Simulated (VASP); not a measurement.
The system is BPO4.

```
P O B
1.0
    -2.16600    2.16600    3.32000
     2.16600   -2.16600    3.32000
     2.16600    2.16600   -3.32000
P O B
1 4 1
Direct
  0.00000 0.00000 0.00000
  0.00700 0.60900 0.87800
  0.87100 0.99300 0.60200
  0.73100 0.12900 0.12200
  0.39100 0.26900 0.39800
  0.75000 0.25000 0.50000
```

Base run:

* Program: VASP 6.6.1
* Functional: MS2
* Potentials or basis: VASP PAW PBE potentials, release 64 (P, O, B)
* Cutoff: 520 eV
* k mesh: 9 × 9 × 9
* Occupations: fermi-dirac, width 0.05 eV
* Spin: no spin polarisation

Its results: band gap on the k mesh 7.98 eV, indirect (least direct gap 8.18 eV); pressure 1.9 GPa; largest force 1.581 eV/Å.

Question: The run is repeated on the same cell with these changes: functional from MS2 to PBE; occupations from fermi-dirac, width 0.05 eV to gaussian, width 0.012 eV. What comes out?

Answer: Band gap on the k mesh 7.48 eV, indirect (least direct gap 7.68 eV); pressure 7.7 GPa; largest force 1.424 eV/Å.

Caveats: the PAW data sets were made with another functional, which shifts forces and pressure a little (some runs); an odd mesh through Γ misses points on the zone boundary, where band edges often lie (some runs); forces of over 1 eV/Å show positions far from the minimum, so gaps and moduli don't describe the material at rest (some runs).

Wall-clock times with 6 atoms in the input: PBE single point, 69 s; MS2 band structure, 11 min. They ran on one MPI rank of Intel Xeon Platinum 8488C (Sapphire Rapids). Launch command: `mpirun -np 1 vasp_std > vasp.out`. The times give a sense of scale, and aren't a controlled comparison. The hosts were shared with other jobs, which can slow a run.
